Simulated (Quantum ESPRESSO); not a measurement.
## MnNi3 under changes of volume

One of the cells (11.596 Å³/atom); the others are scaled copies at fixed shape and fractional positions:

```xyz
4
Lattice="3.5930 0.0000 0.0000 0.0000 3.5930 0.0000 0.0000 0.0000 3.5930" Properties=species:S:1:pos:R:3 pbc="T T T"
Ni    1.7965    1.7965    0.0000
Ni    1.7965    0.0000    1.7965
Ni    0.0000    1.7965    1.7965
Mn    0.0000    0.0000    0.0000
```

```yaml
Program: Quantum ESPRESSO 7.5
Functional: PBEsol
Potentials_or_basis: GBRV 1.5 PBEsol
Cutoff: 612 eV
Density_cutoff: 4898 eV
k_mesh: 7 × 7 × 7
Occupations: fermi-dirac, width 0.05 eV
Spin: collinear spin, ferromagnetic start
Starting_moments: "[1.0, 1.0, 1.0, 4.0] μB"
```

```tsv
volume (Å³/atom)	energy over the lowest point (meV/atom)	pressure (GPa)	moment (μB per cell)
10.900	0.00	-2.7	4.67
11.132	6.14	-6.6	4.75
11.364	17.52	-10.0	4.83
11.596	33.59	-13.0	4.90
11.828	53.85	-15.6	4.96
12.060	77.78	-18.0	5.02
12.292	?	?	?
```

Task: What does the run at 12.292 Å³/atom give?

Result: Energy over the lowest point 104.91 meV/atom; pressure -20.0 GPa; moment 5.07 μB per cell.

Worked out: A Birch-Murnaghan fit of order 3 (a polynomial in V^(-2/3)) to the other rows has its minimum at 10.77 Å³/atom, just outside them, with B0 = V·E''(V) = 202 GPa and B' = 4.4. It gives 105.02 meV/atom at 12.292 Å³/atom, against the run's 104.91, and -dE/dV = -19.9 GPa, against -20.0. A parabola through the other rows of the moment, of slope 0.205 μB per Å³/atom there, extrapolates to 5.07 μB, against the run's 5.07.

Energies are extrapolated to zero smearing.

Timing: 7 timed runs behind this (PBEsol single point; inputs of 4 atoms) took 48 to 62 s of wall time each (median 56 s), on 2 MPI ranks of Intel Xeon Platinum 8259CL (Skylake/Cascade Lake). Launch command: `OMP_NUM_THREADS=1 mpirun -n 2 pw.x -nk 2 -in pw.in > pw.out`. The hosts were shared with other jobs.
